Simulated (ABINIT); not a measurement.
Runs of ABINIT 10.8.3 (patched build) on TaC. It takes space group Fm-3m (No. 225, cubic). Conventional cell: a = 4.446 Å, b = 4.446 Å, c = 4.446 Å, α = 90.00°, β = 90.00°, γ = 90.00°. Around Ta (site symmetry m-3m) lie 6 C at 2.22 Å. C (site symmetry m-3m) has 6 Ta at 2.22 Å as nearest neighbours. 

```tsv
task	level	potentials or basis	k mesh	cutoff (eV)	smearing	fine-grid cutoff	most SCF steps	thinning of the exchange mesh (fockdownsampling)	other keys	mesh quality	gap on the mesh (eV)	V0 of scaled cells (Å³/atom)	B0 (GPa)
equation of state	rPW86PBE	JTH PAW PBE v2.0	10 × 10 × 10	517	fermi-dirac 0.05 eV	1034.03 eV	-	-	-	not flagged	-	(a)	294
single point	HSE06	PseudoDojo NC SR PBE v0.4.1 standard	6 × 6 × 6	1007	fermi-dirac 0.05 eV	-	60	2 × 2 × 2	-	coarse	none	-	-
single point	HSE06	SPMS NC PBE v1.0	8 × 8 × 8	816	fermi-dirac 0.01 eV	-	60	2 × 2 × 2	width = 0.01	not flagged	none	-	-
single point	r2SCAN	JTH PAW PBE v2.0	8 × 8 × 8	626	fermi-dirac 0.05 eV	1224.51 eV	-	-	-	not flagged	none	-	-
equation of state	LDA	JTH PAW LDA v2.0	10 × 10 × 10	707	fermi-dirac 0.05 eV	1306.15 eV	-	-	-	not flagged	-	10.73	359
```

Alike in all rows: no spin polarisation; cell as given.

**Question.** Fill in the values left out.

**Answer.** (a) 11.54.

Caveats: some runs use coarse meshes; pressures at fixed basis lie under the slope of the energies (some runs); the PAW data sets were made with another functional, which shifts forces and pressure a little (some runs); Libxc's HSE differs a little from that of other programs (some runs); the potentials were made for another functional, which shifts forces and pressure (some runs); exact exchange is summed on a coarse mesh, which widens gaps by tenths of an eV (some runs).

A k mesh can miss the band edges, and the runs leave out spin-orbit coupling on Ta.

A gap of «none» marks a metal or a gap under the smearing width.

Runs at the PBE level aren't shown here.

Wall-clock times with 2 atoms in the input: r2SCAN single point, 61 s on one thread; rPW86PBE equation of state, 2.3 min on one thread; LDA equation of state, 2.6 min on one thread; HSE06 single point (2 runs), 7.9 to 15 min each on 4 MPI ranks. They ran on Arm Neoverse V2 or Intel Xeon Platinum 8259CL (Skylake/Cascade Lake). Launch command of the longest: `mpirun --bind-to none -np 4 abinit run.abi > log 2>&1`. This isn't a like-for-like benchmark. The hosts were shared with other jobs, which can slow a run.
